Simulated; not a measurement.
**KNaTi4P6O24: Na-23 NMR of the central transition**

Cell: a Materials Project structure (computed, not necessarily an observed phase), taken as it stands.

Space group R-3:H (No. 148); a = 8.5636, c = 22.8351 Å, γ = 120.00°.

| site | Wyckoff | site symmetry | x | y | z |
| --- | --- | --- | --- | --- | --- |
| K | 3a | -3. | 0.0000 | 0.0000 | 0.0000 |
| Na | 3b | -3. | 0.0000 | 0.0000 | 0.5000 |
| Ti3 | 6c | 3. | 0.0000 | 0.0000 | 0.6471 |
| Ti4 | 6c | 3. | 0.0000 | 0.0000 | 0.1477 |
| P | 18f | 1 | 0.0502 | 0.3829 | 0.4170 |
| O13 | 18f | 1 | 0.5361 | 0.7079 | 0.4712 |
| O16 | 18f | 1 | 0.8368 | 0.0401 | 0.3045 |
| O25 | 18f | 1 | 0.8046 | 0.8348 | 0.4065 |
| O28 | 18f | 1 | 0.3639 | 0.4996 | 0.5714 |

One atom of each set is listed; the run and its k-mesh use a cell of 36 atoms with edges of 9.08, 9.08, 9.08 Å.

Level of theory: DFT, r2SCAN, plane waves and PAW, scalar-relativistic, 500 eV cutoff, Γ-centred 3×3×3 k-points, Fermi–Dirac smearing 0.02 eV.

Na-23 has I = 3/2 and Q = 104.0 mb (Pyykkö 2018); at 7.05 T its Larmor frequency is ν₀ = 79.4 MHz. Only the quadrupole interaction is simulated: positions count from each site's isotropic chemical shift, and J coupling is left out, as are shift anisotropy and dipolar coupling, which fast spinning averages.

Task: Simulate the second-order pattern (fast magic-angle spinning, Gaussian broadening 0.09 kHz) of site Na (6 O at 2.64 Å).

Result: The calculation gives C_Q = -2.39 MHz and η = 0.00, so ν_Q = 1.20 MHz and the centre of gravity lies at -22.6 ppm (-1.80 kHz).

| offset (kHz) | height |
| --- | --- |
| -4.652 | 0 |
| -4.469 | 4 |
| -4.285 | 6 |
| -4.101 | 6 |
| -3.918 | 7 |
| -3.734 | 7 |
| -3.551 | 7 |
| -3.367 | 7 |
| -3.184 | 8 |
| -3.000 | 8 |
| -2.817 | 85 |
| -2.633 | 74 |
| -2.449 | 54 |
| -2.266 | 48 |
| -2.082 | 45 |
| -1.899 | 44 |
| -1.715 | 44 |
| -1.532 | 46 |
| -1.348 | 48 |
| -1.165 | 54 |
| -0.981 | 65 |
| -0.797 | 100 |
| -0.614 | 91 |
| -0.430 | 0 |

An axis of threefold or higher order runs through Na, so V_zz lies along it and η is zero.

At this cell the principal stresses reach 5 GPa in size with r2SCAN, which can matter for small gradients. The largest force is 0.3 eV/Å, so the atoms aren't at the calculated equilibrium and relaxing them would move these values.

Run time: the run behind this (36 atoms in its input) took 2.9 min of wall time on one thread of Arm Neoverse V1. The command was `dft run input.yaml --threads 1 --pin off --max-ram 2560MiB --backend cpu --events-out ev --progress --plain --runs-dir out`. The host was shared, so the time is rough. The program was a development build.
